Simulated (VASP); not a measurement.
Write the native input for VASP 6.6.1 that does the following.

```yaml
Task: single point
Functional: PBE
Dispersion: D3(BJ)
Potentials_or_basis: VASP PAW PBE potentials, release 64 (Li_sv, As)
Cutoff: 520 eV
k_mesh: 6 × 6 × 2
Occupations: gaussian, width 0.1 eV
Spin: no spin polarisation
Dipole_correction: no
Further_INCAR_settings: ALGO = Normal; EDIFF = 1e-06; NBANDS = 24
```

The structure of Li3As lies in POSCAR:

```
Li3As
1.0
    4.3414716700      0.0000000000      0.0000000000
   -2.1707358400      3.7598245100      0.0000000000
    0.0000000000      0.0000000000      7.7456088100
Li As
6 2
Direct
    0.0000000000      0.0000000000      0.2500000000
    0.0000000000      0.0000000000      0.7500000000
    0.3333333400      0.6666666900      0.5852149700
    0.6666666900      0.3333333400      0.0852150000
    0.6666666900      0.3333333400      0.4147850000
    0.3333333400      0.6666666900      0.9147850300
    0.3333333400      0.6666666900      0.2500000000
    0.6666666900      0.3333333400      0.7500000000
```

The cell comes from a database or a generator and needn't be the stable form of this composition.

These files were run (other wordings do the same):

INCAR

```
SYSTEM = Li3As
PREC = Accurate
ENCUT = 520
EDIFF = 1E-6
ISMEAR = 0
SIGMA = 0.1
LREAL = .FALSE.
LASPH = .TRUE.
NELM = 80
ALGO = Normal
ISIF = 2
LWAVE = .FALSE.
LCHARG = .FALSE.
GGA = PE
IVDW = 12
NBANDS = 24
```

KPOINTS

```
Automatic mesh
0
G
  6 6 2
  0 0 0
```

Potentials or basis: VASP PAW PBE potentials, release 64 (Li_sv, As).

Launch:

```sh
$ cat potpaw_PBE.64/Li_sv/POTCAR potpaw_PBE.64/As/POTCAR > POTCAR
$ mpirun -np 1 vasp_std > vasp.out
```

It gave:

The largest force is 0.024 eV/Å, the band gap on the k mesh is 0.62 eV, indirect (least direct gap 1.85 eV) and the dispersion energy per atom is -0.280 eV.

Wall time 36 s on 1 thread of Intel(R) Xeon(R) Platinum 8488C (Sapphire Rapids), on a shared host, peak memory 0.24 GiB.
